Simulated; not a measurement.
Space group P-3m1 (No. 164). a = 4.396 Å, b = 4.396 Å, c = 7.149 Å, α = 90.00°, β = 90.00°, γ = 120.00°
```json
{"atom": "Sn", "site": "1b", "symmetry": "-3m.", "x": "0.0000", "y": "0.0000", "z": "0.5000"}
{"atom": "Br", "site": "2d", "symmetry": "3m.", "x": "0.6667", "y": "0.3333", "z": "0.2682"}
```

Equation of state of this SnBr₂ structure (not necessarily the ground state), with shape and atoms relaxed at each volume where symmetry leaves them free. Level of theory: DFT PBE, scalar-relativistic, plane waves, PAW.

Settings: cutoff 420 eV, Γ-centred mesh 6×6×4 on the computed 3-atom cell, Gaussian smearing of 0.02 eV; no spin polarisation.

```
V (Å³/atom)  E − E(largest V) (meV/atom)  P (GPa)  gap on mesh (eV)
     35.090                         8.22     0.86              1.92
     36.286                         3.32     0.49              1.93
     37.482                         0.67     0.27              1.97
     38.678                        -0.58     0.12              2.00
     39.875                        -0.97     0.02              2.03
     41.071                        -0.89    -0.04              2.05
     42.267                        -0.57    -0.06              2.07
     43.862                         0.00    -0.07              2.10
```

Question: Fit a third-order Birch–Murnaghan equation, E = E0 + (9V0B0/16)·[(x − 1)³B0' + (x − 1)²(6 − 4x)] with x = (V0/V)^(2/3), to E(V).

Answer: V0 = 40.03 Å³/atom, B0 = 2 GPa, B0' = 21.9. B0' is unusual or poorly fixed by this range.

The cell holds layers, chains or molecules and no dispersion correction was added, so their binding is poorly described.

It was relaxed from a Materials Project cell.

Time and hardware: one of the runs behind this, the PBE cell relaxation (3 atoms in its input), took 2.8 s on one thread of AMD EPYC 9R45 (Zen 5), with a peak memory of 0.44 GiB. Command: `dft run input.yaml --threads 1 --pin off --max-ram 2560MiB --backend cpu --events-out ev --progress --plain --runs-dir out`. The host was shared, and the program was a development build.
